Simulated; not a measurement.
Wanted: the native input for a run.

```yaml
Task: band structure
Functional: PBEsol
Dispersion: D4
Potentials_or_basis: all-electron LAPW, point nuclei
Cutoff: 285 eV (chosen from the basis error)
Basis_error_allowed: 0.001 eV/atom
k_mesh: 7 × 7 × 4
Occupations: fermi-dirac, width 0.15 eV
Spin: non-collinear spin, ferromagnetic start
Starting_moments: "[[0.354, 0.354, 0.0], [0.0, 0.0, 0.0], [0.0, 0.0, 0.0]] μB"
```

The system is TaS2.

```
Ta S
1.0
     3.35000    0.00000    0.00000
    -1.67500    2.90119    0.00000
     0.00000    0.00000    5.86000
Ta S
1 2
Direct
  0.00893 0.00251 0.99487
  0.66716 0.34125 0.74234
  0.33264 0.65599 0.25683
```

The cell isn't the ideal one: atoms moved at random, drawn with an rms of 0.05 Å.

One way to write it, as run:

input.yaml

```yaml
crystal:
  lattice:
    - [3.35, 0.0, 0.0]
    - [-1.675, 2.9011851027, 0.0]
    - [0.0, 0.0, 5.86]
  atoms:
    - { symbol: Ta, position: [0.008932, 0.00251, -0.005135], spin: 0.501, spin_axis: [0.707107, 0.707107, 0.0] }
    - { symbol: S, position: [0.667156, 0.341246, 0.74234] }
    - { symbol: S, position: [0.332636, 0.655986, 0.256831] }
kpoints:
  mp_grid: { grid: [7, 7, 4] }
  band_path:
    path:
      - [0.0, 0.0, 0.0]
      - [0.5, 0.0, 0.0]
      - [0.3333333333, 0.3333333333, 0.0]
      - [0.0, 0.0, 0.0]
      - [0.0, 0.0, 0.5]
      - [0.5, 0.0, 0.5]
      - [0.3333333333, 0.3333333333, 0.5]
      - [0.0, 0.0, 0.5]
    npoints: 10
scf:
  occupations: { method: fermi_dirac, width: 0.15 }
hamiltonian:
  xc: pbesol
  dispersion: d4
  pseudopotentials:
    kind: all_electron
    lapw: { basis_error: 0.001 }
    nuclear_model: point
magnetization:
  noncollinear: true
output:
  forces: true
  stress: true
  eigenvalues: true
```

Potentials or basis: all-electron LAPW, point nuclei.

Launch:

```sh
$ dft run input.yaml --threads 2 --pin off --max-ram 6144MiB --backend cpu --events-out ev --progress --plain --runs-dir out
```

Results of the run:

```json
{
 "Pressure": "-0.8 GPa",
 "Largest force": "0.675 eV/Å",
 "Band gap along the path": "none (metal or under the smearing width)",
 "Net moment": "0.00 μB per cell",
 "Absolute moment": "0.00 μB per cell"
}
```

Caveat: the k mesh is thin for a metal, which can move the energy by tens of meV per atom; spin-orbit coupling is left out, which moves the levels of the heavy elements; pairwise dispersion overbinds metals, which lowers pressure and volume; the starting moments weren't kept.

Run time: 3.6 min on 2 threads of Intel(R) Xeon(R) Platinum 8488C (Sapphire Rapids) (shared host), peak memory 1.5 GiB.
